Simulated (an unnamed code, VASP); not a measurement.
VN: VASP beside the unnamed code

```xyz
10
Lattice="2.8799 0.0000 0.0000 -1.4400 2.4941 0.0000 0.0000 0.0000 17.5816" Properties=species:S:1:pos:R:3 pbc="T T T"
N     0.0000    1.6627    3.5000
N     0.0000    0.0000    5.8515
N     1.4400    0.8314    8.2029
N     0.0000    1.6627   10.5544
N     0.0000    0.0000   12.9058
V     1.4400    0.8314    4.6757
V     0.0000    1.6627    7.0272
V     0.0000    0.0000    9.3786
V     1.4400    0.8314   11.7301
V     0.0000    1.6627   14.0816
```

Alike in both runs: task single point; functional PBEsol; k mesh 12 × 12 × 1; occupations gaussian, width 0.1 eV; no spin polarisation.

|  | VASP | unnamed code |
| --- | --- | --- |
| version | VASP 6.6.1 | unnamed code |
| potentials or method | VASP PAW PBE potentials, release 64 (N, V_sv) | scalar-relativistic, plane waves, PAW |
| plane-wave cutoff (eV) | 520 | 420 |
| valence electrons in the cell | 90 | 90 |

The unnamed code gave:

- gap on the k mesh at the Fermi level (eV): none
- rms of the force components (eV/Å): 1.151

Estimate VASP's values.

gap on the k mesh at the Fermi level (eV): none; rms of the force components (eV/Å): 1.146.

A gap of «none» marks a metal or a gap that the smearing closes. The unnamed code warned: «vacuum_density_over_bound».

Caveats: the PAW data sets were made with another functional, which shifts forces and pressure a little (VASP); the run has no spin polarisation.

Time and hardware:

- unnamed code: 6.8 s of wall time on 1 thread of an Intel Xeon 6975P-C (Granite Rapids), started by `dft run input.yaml --threads 1 --pin off --max-ram 2560MiB --backend cpu --events-out ev --progress --plain --runs-dir out`.

Each time is that of a single run on a shared host, so it is rough. A time includes anything else that the run computed. The unnamed code was a development build. These times show the scale of the cost.
